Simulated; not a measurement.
## SnO2: the effect of functional

Crystal: SnO2.

```
Sn O
1.0
     1.64881    0.95194    4.89475
    -1.64881    0.95194    4.89475
     0.00000   -1.90388    4.89475
Sn O
1 2
Direct
  0.50000 0.50000 0.50000
  0.76283 0.76283 0.76283
  0.23717 0.23717 0.23717
```

Measurements of this composition are mostly on another form, of space group No. 136.

The cell isn't the ideal one: volume scaled by 1.06.

Alike in all runs:

```yaml
Program: an electronic-structure code
Task: single point
Potentials_or_basis: all-electron LAPW, scalar-relativistic
Cutoff: 338 eV (chosen from the basis error)
Basis_error_allowed: 0.002 eV/atom
k_mesh: 10 × 10 × 10
Occupations: fermi-dirac, width 0.05 eV
Spin: no spin polarisation
```

```tsv
functional	gap on the mesh (eV)	pressure (GPa)	largest force (eV/Å)
LDA	?	?	?
PBEsol	1.53	-11.8	0.92
r2SCAN	2.05	-14.0	1.18
```

Q: What does the run with functional LDA give?

A: gap on the mesh 1.44 eV; pressure -15.3 GPa; largest force 1.18 eV/Å.

Caveats: spin-orbit coupling is left out, which moves the levels of the heavy elements; forces of over 1 eV/Å show positions far from the minimum, so gaps and moduli don't describe the material at rest (some runs).

A k mesh can miss the band edges.

Runs at the PBE level aren't shown here.

Wall time of the runs with 3 atoms in the input: PBEsol single point, 18 s; LDA single point, 25 s; r2SCAN single point, 29 s. They ran on 2 threads of Intel Xeon at 2.7 GHz. Launch command: `dft run input.yaml --threads 2 --pin off --max-ram 6144MiB --backend cpu --events-out ev --progress --plain --runs-dir out`. This isn't a like-for-like benchmark. The hosts were shared, and the program was a development build.
